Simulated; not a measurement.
## TiAs: equation of state with PBEsol

TiAs:

```xyz
4
Lattice="3.6802 0.0000 0.0000 -1.8401 3.1871 0.0000 0.0000 0.0000 6.0237" Properties=species:S:1:pos:R:3 pbc="T T T"
As    0.0000    2.1248    1.5059
As    1.8401    1.0624    4.5178
Ti    0.0000    0.0000    0.0000
Ti    0.0000    0.0000    3.0118
```

The cell is a database's computed one.

| Item | Value |
| --- | --- |
| Program | unnamed code |
| Task | equation of state |
| Functional | PBEsol |
| Potentials or basis | all-electron LAPW, scalar-relativistic |
| Basis error allowed | 0.001 eV/atom |
| k mesh | 8 × 8 × 5 |
| Occupations | fermi-dirac, width 0.05 eV |
| Spin | no spin polarisation |

```json
{
 "Equilibrium volume": "17.16 Å³/atom",
 "Bulk modulus at fixed shape and positions": "130 GPa",
 "Pressure derivative of the bulk modulus": "4.3"
}
```

Energy against volume, from the lowest point:
```tsv
volume (Å³/atom)	energy (meV/atom)
16.603	7.19
16.957	0.46
17.310	0.00
17.663	5.16
18.017	15.36
18.370	30.07
18.723	48.85
```

All runs of the series together: 78 s on 2 threads of Arm Neoverse V2, with other jobs on the host.

Caveat: the cell was scaled at fixed shape and fractional positions, which overstates the stiffness of a crystal with free parameters, most of all of layers and chains.
